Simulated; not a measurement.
Computed with an electronic-structure code, DFT PBE, scalar-relativistic, plane waves, PAW. Settings: cutoff 420 eV, Γ-centred meshes spaced at most about 0.3 Å⁻¹, and about 0.25 Å⁻¹ or finer for metals (2π included), Gaussian smearing. No spin polarisation in the final relaxations.

All energies are static (0 K, no zero-point motion).

Compare these two cells of InAs, each relaxed at this level.

A.

```xyz
4
Lattice="4.3650 0.0000 0.0000 -2.1825 3.7802 0.0000 0.0000 0.0000 7.1735" Properties=species:S:1:pos:R:3 pbc="T T T"
In    2.1825    1.2601    3.5906
In    0.0000    2.5201    0.0039
As    2.1825    1.2601    6.2766
As    0.0000    2.5201    2.6898
```

B.

```xyz
12
Lattice="2.8793 -2.9162 0.0000 2.8793 2.9162 0.0000 0.0000 0.0000 17.5240" Properties=species:S:1:pos:R:3 pbc="T T T"
In    2.8793   -0.1994    1.5868
In    2.8793    2.6794   13.1430
In    2.8793   -0.1994    7.1752
In    2.8793   -2.6794    4.3810
In    2.8793    0.1994   10.3488
In    2.8793    0.1994   15.9372
As    2.8793    2.7305    1.2371
As    2.8793    0.2479    4.3810
As    2.8793   -2.7305   16.2870
As    2.8793   -0.2479   13.1430
As    2.8793   -2.7305    9.9991
As    2.8793    2.7305    7.5250
```

Task: Which form is favoured at zero pressure, and by what margin per atom?

Result: A is lower, by 185 meV/atom. A has the wurtzite type, space group P6_3mc (No. 186), 29.6 Å³/atom and no gap on its mesh; B has space group Cmcm (No. 63), 24.5 Å³/atom and no gap. Counting As atoms around In (those within 1.25 times the shortest such distance or 1.15 times the sum of covalent radii; a slash parts the counts of unlike sites), A has In 4 and B has In 5/6. B holds As–As pairs (shortest 2.50 Å); in A the shortest As–As distance is 4.37 Å. The lower one is the more open, so pressure narrows the difference. In A, In is surrounded by 4 As at 2.68–2.69 Å; As is surrounded by 4 In at 2.68–2.69 Å. In B, around In on a site of symmetry m lie 5 As at 2.83–2.95 Å and 1 In at 3.20 Å; In on a site of symmetry m2m has 4 As at 2.88–2.93 Å and 2 As at 3.17 Å; As on a site of symmetry m has 1 As at 2.50 Å, 4 In at 2.90–2.95 Å and 1 In at 3.17 Å; 1 more site not described. Origin: A is a Materials Project cell, relaxed; B is a Materials Project cell, relaxed. A third cell relaxed alike, in F-43m (a cell as deposited in COD), lies 9 meV/atom below the lower of the two.

The zero gap of P6_3mc may come from the functional, which often closes small gaps.

Wurtzite InAs wins over the Cmcm cell because its eight valence electrons per formula unit exactly fill the bonding states of a tetrahedral sp³ network, in which every bond is a short, polar In–As one. The Cmcm cell packs more atoms around In, but its In–As contacts are all longer, and those at 3.17 Å are weak at best; the contact at 3.20 Å is between two In atoms. Its As–As pair at 2.50 Å has the length of a normal single bond. Such a homopolar bond gives up In–As polarity and lowers the number of electrons As needs from In; the surplus probably enters In-derived or delocalised states, in keeping with the missing gap.

Wurtzite is not the ground state, however: the F-43m cell is lower still, as expected for zinc-blende InAs. The small difference of 9 meV/atom reflects the same local tetrahedral bonding with a different stacking. Though compression favours the denser cell over wurtzite, its As–As pairs set it apart from the distorted rocksalt Cmcm structure known for compressed III–V compounds, so the shared space group doesn't identify it as that phase.

Time and hardware: 3 of the runs behind this (PBE cell relaxation; inputs of 2 to 12 atoms) took 33 s to 39 min of wall time each, on one thread of Arm Neoverse V2. Launch command: `dft run input.yaml --threads 1 --pin off --max-ram 2560MiB --backend cpu --events-out ev --progress --plain --runs-dir out`. The hosts were shared, so the times are rough. The program was a development build.
